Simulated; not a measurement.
## LuHg, vacancy hop by nudged elastic band

Launch command:

```bash
dft run input.yaml --threads 4 --pin off --max-ram 8192MiB --backend cpu --events-out ev --progress --plain --runs-dir out
```

Input:

```yaml
crystal:
  lattice:
    - [7.232408, 0.0, 0.0]
    - [0.0, 7.232408, 0.0]
    - [0.0, 0.0, 7.232408]
  atoms:
    - { symbol: Hg, position: [0.00016612, -0.00068299, 0.00141348] }
    - { symbol: Lu, position: [0.25651215, 0.250781, 0.24833055] }
    - { symbol: Hg, position: [0.00058298, 0.00026139, 0.49850378] }
    - { symbol: Lu, position: [0.24854862, 0.2509301, 0.74770359] }
    - { symbol: Hg, position: [0.0001393, 0.50327471, -0.00041986] }
    - { symbol: Lu, position: [0.24867783, 0.74929305, 0.24889117] }
    - { symbol: Hg, position: [-0.0055526, 0.49785721, 0.50088843] }
    - { symbol: Lu, position: [0.25242007, 0.75258137, 0.7554635] }
    - { symbol: Lu, position: [0.74708265, 0.25115073, 0.24904566] }
    - { symbol: Hg, position: [0.49824125, 0.00292798, 0.50394232] }
    - { symbol: Lu, position: [0.75293919, 0.25468303, 0.7532155] }
    - { symbol: Hg, position: [0.49602772, 0.4991876, 0.00403482] }
    - { symbol: Lu, position: [0.75051456, 0.75100927, 0.25122734] }
    - { symbol: Hg, position: [0.50061216, 0.50408849, 0.50331149] }
    - { symbol: Lu, position: [0.74580502, 0.75045867, 0.74676306] }
kpoints:
  mp_grid: { grid: [2, 2, 2] }
magnetization:
  spin_polarized: false
scf:
  occupations: { method: gaussian, width: 0.1 }
hamiltonian:
  pseudopotentials: { kind: paw }
  xc: pbe
basis:
  ecutwfc: 420
neb:
  images: 3
  relax_end_points: true
  climbing: true
  f_tol: 0.05
  max_iterations: 40
  order_check: false
  final_atoms:
    - { symbol: Hg, position: [0.00016612, -0.00068299, 0.00141348] }
    - { symbol: Lu, position: [0.25651215, 0.250781, 0.24833055] }
    - { symbol: Hg, position: [0.00058298, 0.00026139, 0.49850378] }
    - { symbol: Lu, position: [0.24854862, 0.2509301, 0.74770359] }
    - { symbol: Hg, position: [0.0001393, 0.50327471, -0.00041986] }
    - { symbol: Lu, position: [0.24867783, 0.74929305, 0.24889117] }
    - { symbol: Hg, position: [-0.0055526, 0.49785721, 0.50088843] }
    - { symbol: Lu, position: [0.25242007, 0.75258137, 0.7554635] }
    - { symbol: Lu, position: [0.74708265, 0.25115073, 0.24904566] }
    - { symbol: Hg, position: [0.50624424, 0.0021678, 1.00093005] }
    - { symbol: Lu, position: [0.75293919, 0.25468303, 0.7532155] }
    - { symbol: Hg, position: [0.49602772, 0.4991876, 0.00403482] }
    - { symbol: Lu, position: [0.75051456, 0.75100927, 0.25122734] }
    - { symbol: Hg, position: [0.50061216, 0.50408849, 0.50331149] }
    - { symbol: Lu, position: [0.74580502, 0.75045867, 0.74676306] }
```

Origin of the cell: a database entry, scaled a little.

The cell is 2×2×2 cells of LuHg with one Hg taken out; atom 10 (Hg) hops into the empty site, 3.60 Å away before the end points are relaxed. All atoms were shaken by about 0.02 Å first.

Output (shortened):

```
Warning: neb: disabling space-group detection — the band's intermediate images generally break the endpoint symmetry, so no spatial operation reduces the k-mesh or symmetrises the density, ex […]
Pseudopotentials: kind: paw
Pseudopotential: Hg, paw, valence charge 20, recommended cutoff 420 eV (normal), Hg.paw
Pseudopotential: Lu, paw, valence charge 25, recommended cutoff 420 eV (normal), Lu.paw
Functional definition: PBE
  exchange = pbe_x(kappa = kappa, mu = beta*pi^2/3)
  correlation = pbe_c(beta = beta)
parallel-image band execution: 3 concurrent image workers
NEB image 0
Crystal: 15 atoms, lattice volume = 378.311 Å³
Basis set: ecut = 420 eV, 7441 PW (Γ), exchange–correlation on 100×100×100 points (8 copies of the dense FFT grid, shifted against one another)
Bands: 204, of which v1, the nominal top of the filled ones, is band 170 counted from 1 (169 counted from 0)
[… 6 lines left out …]
Initial density: superposition of atomic densities (neutral atoms: chi_scale 0, normalization atom), corrected by the library's trained network
Functional: x = pbe(κ = 0.804, μ = 0.219515), c = pbe(β = 0.066725)
SCF iter   1: F=—  HF=-214557.726732 eV  Δρ=2.45e-3  dr2=3.56e-2  defer=34
SCF iter   2: F=—  HF=-214557.715703 eV  Δρ=1.61e-3  dr2=1.05e-2  defer=76
SCF iter   3: F=—  HF=-214557.714285 eV  Δρ=8.61e-4  dr2=3.14e-3  defer=76
[… 5 lines left out …]
SCF iter   9: F=—  HF=-214557.711521 eV  Δρ=1.09e-5  dr2=8.07e-7  defer=76
SCF iter  10: F=—  HF=-214557.711521 eV  Δρ=5.22e-6  dr2=2.20e-7  defer=76
SCF iter  11: F=-214557.711521 eV  HF=-214557.711521 eV  Δρ=2.12e-6  dr2=3.23e-8
NEB iter   1: max|band force component| = 4.506e0 eV/Å  barrier→ = 5.0484 eV  barrier← = 5.0482 eV  Δτ_max = 0.2000 Å  (65 SCF iters)
NEB iter   2: max|band force component| = 1.437e0 eV/Å  barrier→ = 2.8696 eV  barrier← = 2.8694 eV  Δτ_max = 0.1082 Å  (37 SCF iters)
NEB iter   3: max|band force component| = 5.756e-1 eV/Å  barrier→ = 2.4424 eV  barrier← = 2.4422 eV  Δτ_max = 0.1970 Å  (29 SCF iters)
NEB iter   4: max|band force component| = 2.414e-1 eV/Å  barrier→ = 2.1286 eV  barrier← = 2.1285 eV  CI = image 2  Δτ_max = 0.1754 Å  (30 SCF iters)
NEB iter   5: max|band force component| = 5.704e-1 eV/Å  barrier→ = 2.0622 eV  barrier← = 2.0620 eV  CI = image 2  Δτ_max = 0.0852 Å  (34 SCF iters)
NEB iter   6: max|band force component| = 7.178e-2 eV/Å  barrier→ = 2.0320 eV  barrier← = 2.0318 eV  CI = image 2  Δτ_max = 0.0880 Å  (31 SCF iters)
NEB iter   7: max|band force component| = 1.441e-1 eV/Å  barrier→ = 2.0210 eV  barrier← = 2.0209 eV  CI = image 2  Δτ_max = 0.0215 Å  (32 SCF iters)
NEB iter   8: max|band force component| = 2.612e-2 eV/Å  barrier→ = 2.0175 eV  barrier← = 2.0173 eV  CI = image 2  Δτ_max = 0.0000 Å  (24 SCF iters)
--- NEB band (5 images, 8 band iterations, 282 SCF iterations, 205 more in tests of the images' electronic states and relaxations of end points) ---
  forward barrier  = 2.017492 eV
  backward barrier = 2.017323 eV
  lagrangian_above_aufbau_ev (what the smearing adds, to first order; not taken off the barriers): saddle image -0.046757 eV, end points -0.042121 and -0.041644 eV
  climbing image's point = of an order that was not read
  energies are F+E_penalty+E_count in eV, relative to image 0
  image     s (Å)  Δ vs image 0  max|band force component| (eV/Å)
      0    0.0000      0.000000                                 —
      1    1.1284      0.666328                          2.612e-2
  *   2    2.2568      2.017492                          1.305e-2
      3    3.3841      0.668096                          2.584e-2
      4    4.5113      0.000169                                 —
```

The converged band:

```json
{"image": "0", "path over all atoms (Å)": "0.00", "ΔF (eV)": "0.000", "Hg x": "3.59", "y": "0.00", "z (Å)": "3.62"}
{"image": "1", "path over all atoms (Å)": "1.13", "ΔF (eV)": "0.666", "Hg x": "3.59", "y": "0.02", "z (Å)": "4.33"}
{"image": "2", "path over all atoms (Å)": "2.26", "ΔF (eV)": "2.017", "Hg x": "3.60", "y": "0.02", "z (Å)": "5.43"}
{"image": "3", "path over all atoms (Å)": "3.38", "ΔF (eV)": "0.668", "Hg x": "3.61", "y": "0.03", "z (Å)": "6.53"}
{"image": "4", "path over all atoms (Å)": "4.51", "ΔF (eV)": "0.000", "Hg x": "3.62", "y": "0.03", "z (Å)": "7.24"}
```

Relaxed start, forces in eV/Å:

```xyz
15
Lattice="7.232 0.000 0.000 0.000 7.232 0.000 0.000 0.000 7.232" Properties=species:S:1:pos:R:3:forces:R:3 pbc="T T T" image=0
Hg   -0.006   -0.027    0.043    0.000    0.001   -0.001
Lu    1.971    1.632    1.642    0.000    0.005    0.001
Hg    0.049    0.110    3.558   -0.001   -0.003    0.002
Lu    1.787    1.886    5.360   -0.001    0.001   -0.001
Hg    0.048    3.687   -0.096   -0.001   -0.002    0.003
Lu    1.680    5.294    1.953   -0.004   -0.003    0.003
Hg   -0.157    3.486    3.761    0.001    0.000    0.000
Lu    1.970    5.605    5.615    0.000   -0.001   -0.004
Lu    5.483    1.879    1.824    0.001    0.002    0.000
Hg    3.589   -0.004    3.623    0.000   -0.001    0.000
Lu    5.287    1.678    5.569    0.002    0.002   -0.002
Hg    3.590    3.623    0.017    0.000    0.000    0.001
Lu    5.235    5.589    1.658    0.004    0.000    0.000
Hg    3.719    3.662    3.587   -0.002    0.000    0.000
Lu    5.483    5.423    5.369    0.001    0.000   -0.002
```

Highest image (2), forces in eV/Å:

```xyz
15
Lattice="7.232 0.000 0.000 0.000 7.232 0.000 0.000 0.000 7.232" Properties=species:S:1:pos:R:3:forces:R:3 pbc="T T T" image=2
Hg    0.000    0.006   -0.009    0.001   -0.008    0.006
Lu    1.921    1.702    1.813   -0.003    0.003    0.000
Hg    0.003    0.001    3.635   -0.005    0.007   -0.006
Lu    1.609    2.013    5.429   -0.001    0.001    0.000
Hg   -0.009    3.626    0.298    0.008   -0.001    0.000
Lu    1.913    5.531    1.810    0.002    0.007    0.001
Hg   -0.003    3.633    3.329    0.001   -0.008    0.000
Lu    1.629    5.244    5.431   -0.011   -0.012    0.004
Lu    5.324    1.710    1.818   -0.007   -0.002   -0.001
Hg    3.605    0.019    5.430    0.000   -0.001    0.000
Lu    5.612    1.995    5.430    0.013    0.012   -0.004
Hg    3.622    3.620   -0.009   -0.007    0.004    0.006
Lu    5.309    5.546    1.812    0.002   -0.002    0.000
Hg    3.616    3.623    3.636    0.008   -0.001   -0.006
Lu    5.605    5.250    5.429   -0.002    0.002    0.000
```

Relaxed end, forces in eV/Å:

```xyz
15
Lattice="7.232 0.000 0.000 0.000 7.232 0.000 0.000 0.000 7.232" Properties=species:S:1:pos:R:3:forces:R:3 pbc="T T T" image=4
Hg   -0.021   -0.097    0.041   -0.009   -0.005    0.006
Lu    1.989    1.652    1.985    0.008    0.002   -0.003
Hg    0.000    0.029    3.610   -0.001    0.005   -0.006
Lu    1.736    1.835    5.496    0.001    0.004    0.003
Hg    0.138    3.780   -0.133    0.005    0.002   -0.003
Lu    1.749    5.368    1.805    0.001    0.002   -0.002
Hg   -0.069    3.576    3.720   -0.005   -0.007    0.005
Lu    1.948    5.565    5.289   -0.002    0.000    0.002
Lu    5.564    1.939    1.671   -0.006   -0.006    0.006
Hg    3.618    0.031    7.237    0.006    0.003   -0.001
Lu    5.252    1.650    5.250    0.002   -0.001   -0.008
Hg    3.516    3.574    0.064   -0.004   -0.009    0.006
Lu    5.272    5.616    1.964   -0.001    0.008    0.000
Hg    3.659    3.626    3.585    0.004    0.002   -0.003
Lu    5.435    5.374    5.493    0.002    0.000   -0.002
```

Barrier of this path: 2.02 eV forwards, 2.02 eV backwards, after 8 band iterations.

Caveats: no spin-orbit coupling, though heavy elements are present; the k mesh is coarse if the cell is a metal; a small cell with a neutral vacancy and no spin, whose shape can make like sites unlike; the cell is held at a rescaled volume, and strain moves barriers; the hop was drawn among near neighbours and need not be the easiest path; few images and a loose tolerance, and neither the top nor the ends were tested for their order.

It ran for 16 min on 4 threads of Arm Neoverse V1, with other jobs on the host, peak memory 2.8 GiB, from the program's own first density.
